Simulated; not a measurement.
**Formation energy of RuB2**

Computed with an electronic-structure code (plane waves, PAW, 420 eV cutoff): PBE with spin–orbit coupling, two-component spinors, Γ-centred 10×6×8 mesh, 0.05 eV Gaussian smearing. The datasets are the program's generated set soft_2.

The chain of runs began from a cell as deposited in COD, expanded in volume.

The structure is orthorhombic, space group Pmmn (No. 59). Conventional cell: a = 2.874 Å, b = 4.656 Å, c = 4.052 Å, α = 90.00°, β = 90.00°, γ = 90.00°. Around B (site symmetry m) lie 3 B at 1.82 to 1.88 Å. Ru (site symmetry mm2) is surrounded by 8 B at 2.16 to 2.28 Å. (Shells end 15 % past the nearest neighbour.)

The elements were computed in their standard states with the same datasets, cutoff and functional. Absolute energies hang on the potentials; compare differences alone.

Energy of the relaxed cell (6 atoms, smearing extrapolated to zero): -12385.905 eV. Elements, in eV/atom: B -155.915, Ru -5880.261.

Q: What is the formation energy?

A: [-12385.905 − (4 × -155.915 + 2 × -5880.261)] / 6 = -0.29 eV/atom, or -28 kJ per mole of atoms.

The value is for 0 K, without zero-point energy. A negative value shows stability against the elements alone, not against other compounds or structures.

Run time: the run behind this (6 atoms in its input, 2 SCF iterations) took 2.4 min of wall time on 4 threads of Arm Neoverse V2, with a peak memory of 1.7 GiB. Launch command: `dft run input.yaml --threads 4 --pin off --max-ram 7168MiB --backend cpu --events-out ev --progress --plain --runs-dir out`. The host was shared, so the time is rough. The program was a development build.
